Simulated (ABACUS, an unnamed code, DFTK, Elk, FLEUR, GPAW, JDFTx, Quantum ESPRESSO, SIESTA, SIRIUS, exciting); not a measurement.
## C: 12 runs at one level of theory

```
C
1.0
     0.00000    1.78337    1.78337
     1.78337    0.00000    1.78337
     1.78337    1.78337    0.00000
C
2
Direct
  0.75000 0.75000 0.75000
  0.50000 0.50000 0.50000
```

Alike in all runs: task equation of state; functional PBE; k mesh 13 × 13 × 13; occupations fermi-dirac, width 0.05 eV; no spin polarisation; no spin-orbit coupling.

```
                                                         program and potentials  plane-wave cutoff (eV)         notes  equilibrium volume (Å³/atom)  bulk modulus (GPa)
                    SIRIUS, PseudoDojo 0.4.1 PBE standard (scalar relativistic)                    1127             -                          5.70               432.3
exciting, all-electron LAPW+lo, shipped species files, valence relativity iora*                       -             -                          5.70               433.3
    SIESTA, files PseudoDojo sr-pbe-0.4.1-standard, DZP (energy shift 0.003 Ry)                       -  atomic basis                          5.81               426.9
                                      Quantum ESPRESSO, SSSP 1.3 efficiency PBE                     748             -                          5.70               433.6
                                                     FLEUR, all-electron, FLAPW                       -             -                          5.70               433.5
                                unnamed, all-electron LAPW, scalar-relativistic                       -             -                          5.69               433.5
                                   DFTK, PseudoDojo SR PBE 0.4.1 standard (PBE)                    1116             -                          5.70               432.4
                                          JDFTx, PseudoDojo-SR-PBE-0.5-standard                    1116             -                          5.70               432.5
                       ABACUS, PseudoDojo NC SR 0.4.1 PBE standard, plane waves                    1116             -                          5.70               432.5
                                         unnamed, unnamed-code PAW (earlier soft set)                     420             -                          5.70               432.8
                                     GPAW, GPAW PAW data sets (gpaw-data 1.2.1)                     800             -                          5.70               433.3
                                          Elk, all-electron APW+lo, large basis                       -             -                          5.70               433.8
```

The equilibrium volume spans 5.69 (unnamed code, all-electron LAPW, scalar-relativistic) to 5.81 Å³/atom (SIESTA, files PseudoDojo sr-pbe-0.4.1-standard, DZP (energy shift 0.003 Ry)), with all-electron results at 5.69 to 5.70. The bulk modulus spans 426.9 (SIESTA, files PseudoDojo sr-pbe-0.4.1-standard, DZP (energy shift 0.003 Ry)) to 433.8 GPa (Elk, all-electron APW+lo, large basis), with all-electron results at 433.3 to 433.8. Rows in atomic bases carry the error of their basis and grid, which can be large.

Differences between rows come from potentials, basis sets and numerical settings, since the functional is the same but for its coding. Runs on potential files found faulty are left out.

Diamond comes out as a compact, very stiff solid, and the plane-wave and all-electron rows agree closely on both properties. The stiffness stems from the dense network of short, directional sp³ bonds. Carbon has no p shell in its core, so the 2p orbitals stay compact and overlap strongly with those of the neighbours, and compression or expansion costs much energy.

The one clear outlier is SIESTA, with a larger volume and a lower bulk modulus. Plane-wave runs with the same PseudoDojo generation give 5.70 Å³/atom, so the potential is unlikely to be the cause; the limited flexibility of the double-zeta orbitals probably is. The plane-wave PseudoDojo rows also lie slightly below the all-electron range in bulk modulus, at 432.3 to 432.5 GPa, which suggests a small residual effect of the pseudopotential.

The close agreement supports the numerical PBE result for a static lattice, but not its accuracy against experiment, where zero-point motion of the light atoms also expands and softens the crystal.

Cost: PBE equation of state in the unnamed code (2 runs), 5.5 to 43 s each on one thread. The hosts were shared, and the unnamed code was a development build. Quantum ESPRESSO was version 7.5.
